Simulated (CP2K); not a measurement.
Crystal: TiSi.

```
CELL_PARAMETERS angstrom
2.78977 0.00000 0.00000
-0.42506 2.75720 0.00000
0.00000 0.00000 3.80393
ATOMIC_POSITIONS crystal
Ti 0.50000 0.50000 0.00000
Si 0.00000 0.00000 0.50000
```

The cell comes from a database or a generator and needn't be the stable form of this composition.

Base run:

```yaml
Program: CP2K 2026.2
Functional: PBE
Potentials_or_basis: POTENTIAL_UZH Ti GTH-PBE-q12, Si GTH-PBE-q4; DZVP-MOLOPT-PBE-GTH basis
Density_cutoff: 6123 eV
k_mesh: 10 × 10 × 7
Occupations: fermi-dirac, width 0.05 eV
Spin: no spin polarisation
```

Its results: band gap on the k mesh none (metal or under the smearing width); pressure -0.3 GPa.

Problem. After a change of settings the same cell gave: band gap on the k mesh none (metal or under the smearing width); pressure 1.8 GPa. Which change was it?
A. potentials or basis from POTENTIAL_UZH Ti GTH-PBE-q12, Si GTH-PBE-q4; DZVP-MOLOPT-PBE-GTH basis to POTENTIAL_UZH Ti GTH-PBE-q12, Si GTH-PBE-q4; TZVP-MOLOPT-PBE-GTH basis; basis sets from Ti DZVP-MOLOPT-PBE-GTH-q12, Si DZVP-MOLOPT-PBE-GTH-q4 to Ti TZVP-MOLOPT-PBE-GTH-q12, Si TZVP-MOLOPT-PBE-GTH-q4
B. potentials or basis from POTENTIAL_UZH Ti GTH-PBE-q12, Si GTH-PBE-q4; DZVP-MOLOPT-PBE-GTH basis to POTENTIAL_UZH Ti GTH-PBE-q12, Si GTH-PBE-q4; TZV2P-MOLOPT-PBE-GTH basis; basis sets from Ti DZVP-MOLOPT-PBE-GTH-q12, Si DZVP-MOLOPT-PBE-GTH-q4 to Ti TZV2P-MOLOPT-PBE-GTH-q12, Si TZV2P-MOLOPT-PBE-GTH-q4
C. potentials or basis from POTENTIAL_UZH Ti GTH-PBE-q12, Si GTH-PBE-q4; DZVP-MOLOPT-PBE-GTH basis to POTENTIAL_UZH Ti GTH-PBE-q12, Si GTH-PBE-q4; ccGRB-D basis; basis sets from Ti DZVP-MOLOPT-PBE-GTH-q12, Si DZVP-MOLOPT-PBE-GTH-q4 to Ti ccGRB-D-q12, Si ccGRB-D-q4

Solution. C.

Caveats: the basis of atomic orbitals isn't converged, which shifts pressures, moduli and gaps.

Timing: 4 timed runs behind this (PBE single point; inputs of 2 atoms) took 44 s to 2.7 min of wall time each, on one thread of Arm Neoverse V2. Launch command: `OMP_NUM_THREADS=1 cp2k.psmp -i tisi_scf.inp -o tisi_scf.out`. The hosts were shared with other jobs.
